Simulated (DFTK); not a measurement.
# B2W (P6/mmm) in DFTK: reference runs

How does B2W come out in PBE? The cell is run as given.

All numbers are computed with DFTK 0.8.2; they aren't measurements. Logs are shortened: lines on timing, memory, paths and dates and some standing lists are left out, and cuts for length are marked.

## (1) The structure

Symmetry: P6/mmm, No. 191, hexagonal system. Conventional cell: a = 3.020 Å, b = 3.020 Å, c = 3.050 Å, α = 90.00°, β = 90.00°, γ = 120.00°. Around W (site symmetry 6/mmm) lie 12 B at 2.32 Å. B (site symmetry -6m2) is surrounded by 3 B at 1.74 Å.

## (2) Single point, PBE

File run.jl:

```julia
using DFTK
using PseudoPotentialData
using Unitful, UnitfulAtomic
using LinearAlgebra, Printf
include("save.jl")
disable_threading()

# lattice vectors are the columns
lattice = austrip(1u"Å") * [          3.02          -1.51            0.0;
                      0.0   2.6153967194            0.0;
                      0.0            0.0           3.05]
symbols   = [:W, :B, :B]
positions = [[0.0, 0.0, 0.0],
             [0.6666666667, 0.3333333333, 0.5],
             [0.3333333333, 0.6666666667, 0.5]]
pseudopotentials = PseudoFamily("dojo.nc.sr.pbe.v0_4_1.standard.upf")
elements = Dict(s => ElementPsp(s, pseudopotentials) for s in unique(symbols))
atoms    = [elements[s] for s in symbols]

build_model(lattice, positions; symmetries=true) =
    model_DFT(lattice, atoms, positions;
              functionals=PBE(),
              temperature=austrip(0.05u"eV"),
              smearing=Smearing.FermiDirac(),
              symmetries)
Ecut  = 38.0  # hartree
kgrid = [10, 10, 9]
tol   = 1e-6
to_GPa = ustrip(uconvert(u"GPa", 1u"hartree/bohr^3"))

model = build_model(lattice, positions)
basis = PlaneWaveBasis(model; Ecut, kgrid)
display(basis)
scfres = self_consistent_field(basis;
                               tol,
                               nbandsalg=AdaptiveBands(model; n_bands_converge=15))
display(scfres.energies)
@printf "Fermi level: %.6f eV\n" ustrip(auconvert(u"eV", something(scfres.εF, NaN)))
forces = compute_forces_cart(scfres)
println("Forces (eV/Å)")
for (s, f) in zip(symbols, forces)
    @printf "%-3s %12.6f %12.6f %12.6f\n" s ustrip.(auconvert.(u"eV/Å", f))...
end
stress = compute_stresses_cart(scfres)
println("Stress (GPa)")
display(round.(stress * to_GPa; digits=4))
println("Levels at the first k-point (eV): ", round.(ustrip.(auconvert.(u"eV", scfres.eigenvalues[1][1:scfres.n_bands_converge])); digits=4))
save_scf!(scfres; forces, stress)
```

Potentials or basis: dojo.nc.sr.pbe.v0_4_1.standard.upf (PBE).

On the command line:

```
> julia --threads=1 run.jl  # save.jl only writes the numbers to a file and isn't shown; printed stress counts tension as positive; times include loading and compiling
```

The program printed:

```text
PlaneWaveBasis discretization:

    Ecut                 : 38.0 Ha
    fft_size             : (36, 36, 36), 46656 total points
    kgrid                : MonkhorstPack([10, 10, 9])
    num.   red. kpoints  : 900
    num. irred. kpoints  : 70

    Discretized Model(gga_x_pbe+gga_c_pbe, 3D):
        lattice (in Bohr)    : [5.70697   , -2.85349  , 0         ]
                               [0         , 4.94238   , 0         ]
                               [0         , 0         , 5.76366   ]
        unit cell volume     : 162.57 Bohr³

        atoms                : B₂W
        pseudopot. family    : PseudoFamily("dojo.nc.sr.pbe.v0_4_1.standard.upf")

        num. electrons       : 20
        spin polarization    : none
        temperature          : 0.0018375 Ha
        smearing             : DFTK.Smearing.FermiDirac()

        terms                : Kinetic()
                               AtomicLocal()
                               AtomicNonlocal()
                               Ewald(nothing)
                               PspCorrection()
                               Hartree()
                               Xc(gga_x_pbe, gga_c_pbe)
                               Entropy()
n     Energy            log10(ΔE)   log10(Δρ)   Diag   Δtime
---   ---------------   ---------   ---------   ----   ------
  1   -81.58651270786                   -0.63    5.9    8.16s
  2   -81.72359408586       -0.86       -1.26    3.1    4.80s
  3   -81.73039701307       -2.17       -1.77    3.4    5.14s
  4   -81.73050195134       -3.98       -2.44    1.1    3.21s
  5   -81.73052209721       -4.70       -3.08    2.9    4.84s
  6   -81.73052228488       -6.73       -4.07    2.5    4.51s
  7   -81.73052229921       -7.84       -4.53    4.2    5.14s
  8   -81.73052229980       -9.23       -5.26    2.0    4.01s
  9   -81.73052229983      -10.54       -5.81    3.0    4.81s
 10   -81.73052229983      -11.92       -6.56    2.5    4.32s
Energy breakdown (in Ha):
    Kinetic             25.0996222
    AtomicLocal         -43.7310790
    AtomicNonlocal      12.5910523
    Ewald               -67.5712851
    PspCorrection       2.2740072
    Hartree             8.8756586
    Xc                  -19.2681515
    Entropy             -0.0003471

    total               -81.730522299833
Fermi level: 19.749460 eV
Forces (eV/Å)
W       0.000000    -0.000000     0.000000
B      -0.000000     0.000000     0.000000
B       0.000000    -0.000000     0.000000
Stress (GPa)
3×3 StaticArraysCore.SMatrix{3, 3, Float64, 9} with indices SOneTo(3)×SOneTo(3):
 -32.0104    0.0       0.0
  -0.0     -32.0104    0.0
   0.0       0.0     -48.8216
Levels at the first k-point (eV): [-55.4427, -19.7768, -19.5167, -19.5167, 2.9418, 13.4441, 13.4441, 13.5648, 15.9753, 20.1442, 20.1442, 23.0953, 23.0953, 23.2252, 23.2252]
```

Run time: 1.9 min. Hardware: 1 thread of Intel Xeon 6975P-C (Granite Rapids), shared host; peak memory 1.9 GiB.

Results:

```
Free energy            : -2224.0008 eV
Pressure               : 37.6 GPa
Band gap on the k mesh : none (metal or under the smearing width)
```

Caveat: the pressure on the cell as given is tens of GPa.
